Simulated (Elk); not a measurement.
Crystal: CdTe.

```xyz
2
Lattice="0.0000 3.2050 3.2050 3.2050 0.0000 3.2050 3.2050 3.2050 0.0000" Properties=species:S:1:pos:R:3 pbc="T T T"
Te    4.8075    4.8075    4.8075
Cd    0.0000    0.0000    0.0000
```

Base run:

```yaml
Program: Elk 11.2.3 (patched build)
Functional: TB-mBJ
Potentials_or_basis: APW+lo
rgkmax: 8
k_mesh: 7 × 7 × 7
Occupations: fermi-dirac, width 0.05 eV
Spin: no spin polarisation
```

Its results: band gap on the k mesh 1.99 eV, direct.

**Question.** The run is repeated on the same cell with these changes: spin from no spin polarisation to spin-orbit coupling, no magnetisation; tasks from [0, 21, 33, 43, 53] to [0, 21]. What comes out?

**Answer.** Band gap on the k mesh 1.73 eV, direct.

Caveats: this is a model potential without an energy functional, so only levels have meaning; some core charge leaks from the spheres; spin-orbit coupling is left out, which moves the levels of the heavy elements (some runs); spin-orbit coupling enters by a second variation, which tends to give splittings of heavy p shells too low and no reliable volumes (some runs).

Wall-clock times with 2 atoms in the input: TB-mBJ band structure, 3.5 min; TB-mBJ band structure with spin-orbit coupling, 15 min. They ran on 4 threads of Arm Neoverse V1. Launch command: `OMP_NUM_THREADS=4 elk`. This isn't a like-for-like benchmark. The hosts were shared with other jobs.
